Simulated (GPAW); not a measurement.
**NaFeO2: single point with PBEsol**

Crystal: NaFeO2.

```
Fe Na O
1.0
     1.50900    0.87122    5.33705
    -1.50900    0.87122    5.33705
     0.00000   -1.74245    5.33705
Fe Na O
1 1 2
Direct
  0.50000 0.50000 0.50000
  0.00000 0.00000 0.00000
  0.23486 0.23486 0.23486
  0.76514 0.76514 0.76514
```

The cell is a database's computed one.

| Item | Value |
| --- | --- |
| Program | GPAW 26.7.0 |
| Task | single point |
| Functional | PBEsol |
| Potentials or basis | PAW data sets generated in the run's folder for this functional |
| Cutoff | 800 eV |
| Basis | pw |
| k mesh | 10 × 10 × 10 |
| Occupations | fermi-dirac, width 0.05 eV |
| Spin | collinear spin, ferromagnetic start |
| Starting moments | [3.0, 0.0, 0.0, 0.0] μB |
| Ranks | 4 |
| Maxiter | 150 |

```yaml
Pressure: 0.8 GPa
Largest_force: 0.015 eV/Å
Band_gap_on_the_k_mesh: none (metal or under the smearing width)
Net_moment: 4.78 μB per cell
Site_moments: Fe +3.86; Na +0.01; O +0.24 μB
```

Forces in eV/Å, atoms in the order of the input:
```
Fe   0.000  0.000  0.000
Na   0.000  0.000  0.000
O    0.000  0.000  0.015
O    0.000  0.000 -0.015
```

Stress tensor (GPa, compression positive):
```
0.42 0.00 0.00
0.00 0.42 0.00
0.00 0.00 1.55
```

Levels at points of the mesh, in eV from the Fermi level:
Spin up:
| k point | band 12 | band 13 | band 14 | band 15 | band 16 | band 17 | band 18 | band 19 | band 20 | band 21 |
| --- | --- | --- | --- | --- | --- | --- | --- | --- | --- | --- |
| (0.00, 0.00, 0.00) | -2.29 | -2.10 | -2.10 | 0.06 | 0.06 | 2.93 | 6.66 | 8.95 | 15.33 | 15.33 |
| (0.50, 0.00, 0.00) | -3.43 | -3.28 | -2.87 | -0.59 | -0.04 | 8.19 | 8.25 | 9.23 | 10.26 | 12.46 |
| (0.50, 0.50, 0.00) | -3.29 | -3.13 | -2.95 | -0.37 | -0.03 | 6.65 | 8.73 | 9.19 | 10.83 | 11.95 |
| (0.50, 0.50, 0.50) | -2.50 | -2.17 | -2.17 | 0.11 | 0.11 | 5.02 | 5.20 | 8.69 | 14.20 | 15.19 |
Spin down:
```csv
k point,band 7,band 8,band 9,band 10,band 11,band 12,band 13,band 14,band 15,band 16
"(0.00, 0.00, 0.00)",-3.88,-3.88,-1.69,-1.49,-1.49,0.09,0.09,0.74,2.63,2.63
"(0.50, 0.00, 0.00)",-4.76,-3.61,-3.60,-2.86,-2.68,-0.02,0.73,0.91,2.33,2.62
"(0.50, 0.50, 0.00)",-4.84,-3.60,-3.32,-2.69,-2.54,-0.16,0.73,0.90,2.48,2.64
"(0.50, 0.50, 0.50)",-3.85,-3.85,-3.01,-1.56,-1.56,0.09,0.09,0.78,2.68,2.68
```

Run time: 3.4 min on 4 MPI ranks on Arm Neoverse V2, on a shared host, peak memory 0.42 GiB a rank.

Caveat: a cell with one magnetic atom can't hold antiferromagnetic order, which such compounds often take; semilocal functionals often make such compounds metallic where correlation or magnetic order opens a gap, which also shifts bond lengths; the program warned that so skewed a cell can give wrong results. With open d or f shells a metallic result of PBEsol can be an artefact of self-interaction; +U or a hybrid may open a gap.
